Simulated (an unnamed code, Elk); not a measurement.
Be: Kohn–Sham core eigenvalues

```
Be
1.0
    -1.25312    1.25312    1.25312
     1.25312   -1.25312    1.25312
     1.25312    1.25312   -1.25312
Be
1
Cartesian
  0.0000 0.0000 0.0000
```

Structure from Materials Project entry mp-20 (possibly hypothetical), not relaxed further.

Computed with DFT, PBE, all-electron APW+lo, Dirac cores, scalar-relativistic bands in Elk 11.2.3 with local patches.

Numerical set-up: a Γ-centred 18×18×18 k mesh, Fermi–Dirac smearing of 0.0544 eV, R·Kmax = 8 on the mean sphere radius, lmax = 10, no spin polarisation; the unnamed code's LAPW agrees with Elk's plain run of this crystal in finding no gap (where the two part, Elk's levels and gaps are left out).

Levels are Kohn–Sham eigenvalues in eV below the Fermi level. Cores are solved by the Dirac equation on point nuclei, without Breit or QED terms; the bands are scalar-relativistic. These are initial-state values: measured binding energies are usually larger (except deep s levels of the heaviest atoms), while splittings and shifts carry over better.

Be (sphere radius 1.80 bohr, 2.90 e inside): 1s 101.01

Shifts from these values (positive: deeper below the Fermi level) under changes of the run:

```csv
change,Be 1s (eV)
volume scaled by 0.95,-0.11
functional LDA,?
volume scaled by 0.94,-0.13
volume scaled by 0.98,-0.04
volume scaled by 1.01,+0.02
volume scaled by 1.04,?
volume scaled by 0.96,-0.08
volume scaled by 0.99,-0.02
volume scaled by 1.02,+0.04
volume scaled by 1.06,+0.12
```

Question: Give the missing entry: row "functional LDA", column "Be 1s (eV)".

Answer: -1.57.

Question: Give the missing entry: row "volume scaled by 1.04", column "Be 1s (eV)".

Answer: +0.08.

Wall time: unnamed code, 6.2 s, on one thread of Arm Neoverse processors (where recorded). Time covers all that its run computed. Some hosts were shared with other jobs. The unnamed code was a development build.
